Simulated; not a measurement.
# NaVF3: magnetic order and moments

An exercise on one series of results from a longer session: the logs are not shown, and one member is left open.

Program: an electronic-structure code. Level of theory: DFT PBE, scalar-relativistic, plane waves, PAW. These are calculated values, not measurements.

### The structure to begin with

Symmetry: Pm-3m, No. 221, cubic system. The conventional cell has a = 4.168 Å, b = 4.168 Å, c = 4.168 Å, α = 90.00°, β = 90.00°, γ = 90.00°. Na (site symmetry m-3m) is surrounded by 12 F at 2.95 Å. V (site symmetry m-3m) has 6 F at 2.08 Å as nearest neighbours. F (site symmetry 4/mmm) has 2 V at 2.08 Å and 4 Na at 2.95 Å as nearest neighbours.

Coordinates:

```cif
data_structure
_symmetry_space_group_name_H-M 'Pm-3m'
_symmetry_Int_Tables_number 221
_cell_length_a 4.1678
_cell_length_b 4.1678
_cell_length_c 4.1678
_cell_angle_alpha 90.000
_cell_angle_beta 90.000
_cell_angle_gamma 90.000
_cell_volume 72.40
loop_
_atom_site_label
_atom_site_type_symbol
_atom_site_symmetry_multiplicity
_atom_site_Wyckoff_symbol
_atom_site_fract_x
_atom_site_fract_y
_atom_site_fract_z
_atom_site_occupancy
Na1 Na 1 a 0.00000 0.00000 0.00000 1
V1 V 1 b 0.50000 0.50000 0.50000 1
F1 F 3 c 0.00000 0.50000 0.50000 1
```

Source of the structure: the Materials Project (structure only). It is taken as it stands there.

The first run:

Contents of input.yaml:

```yaml
crystal:
  lattice:
    - [4.167837, 0.0, 0.0]
    - [0.0, 4.167837, 0.0]
    - [0.0, 0.0, 4.167837]
  atoms:
    - { symbol: Na, position: [0.0, 0.0, 0.0] }
    - { symbol: V, position: [0.5, 0.5, 0.5], spin: 2.0 }
    - { symbol: F, position: [0.0, 0.5, 0.5] }
    - { symbol: F, position: [0.5, 0.0, 0.5] }
    - { symbol: F, position: [0.5, 0.5, 0.0] }
basis:
  ecutwfc: 420
kpoints:
  mp_grid: { grid: [4, 4, 4] }
hamiltonian:
  xc: pbe
scf:
  occupations: { method: gaussian, width: 0.1 }
output:
  forces: true
  stress: true
  eigenvalues: true
  populations: true
magnetization:
  spin_polarized: true
```

Started as:

```console
$ dft run input.yaml --threads 1 --pin off --max-ram 2560MiB --backend cpu --events-out ev --progress --plain --runs-dir out
```

Steps of the session up to this table: Quick check of gap, pressure and forces; The base run, for reference; Magnetic start: no spin polarisation; Start: ferromagnetic; Magnetic start: large parallel starting moments; Start: antiferromagnetic, doubled cell, propagation vector (0, 0, 1/2); Start: antiferromagnetic, doubled cell, propagation vector (0, 1/2, 1/2); Magnetic start: antiferromagnetic, doubled cell, propagation vector (1/2, 1/2, 1/2); Start: small parallel starting moments.

One of the session's tables, all rows but one given; the rest of the session is left out.

It belongs to the step «The magnetic starts in order of energy». 

```
                                                              start  energy above the lowest (meV/atom)  pressure (GPa)
antiferromagnetic, doubled cell, propagation vector (1/2, 1/2, 1/2)                                0.00            -2.8
  antiferromagnetic, doubled cell, propagation vector (0, 1/2, 1/2)                                   ?               ?
    antiferromagnetic, doubled cell, propagation vector (0, 0, 1/2)                                6.80            -2.6
                                                      ferromagnetic                                10.5            -2.4
                                    large parallel starting moments                                10.5            -2.4
                                    small parallel starting moments                                10.5            -2.4
                                                            no spin                                 319            -5.9
```

Q: Estimate the row for antiferromagnetic, doubled cell, propagation vector (0, 1/2, 1/2) from the others.

The run gave: energy above the lowest (meV/atom): 3.59; pressure (GPa): -2.7. In the column «energy above the lowest (meV/atom)» it lies between antiferromagnetic, doubled cell, propagation vector (1/2, 1/2, 1/2) (0.00) and antiferromagnetic, doubled cell, propagation vector (0, 0, 1/2) (6.80).

Limits of these values: Only these starts were tried, so a lower state is not ruled out.

Timing: 9 of the runs behind this (PBE single point; inputs of 5 to 10 atoms) took 3.3 to 35 s of wall time each (median 13 s), on one thread of Arm Neoverse V2. The hosts were shared with other jobs. The program was a development build.
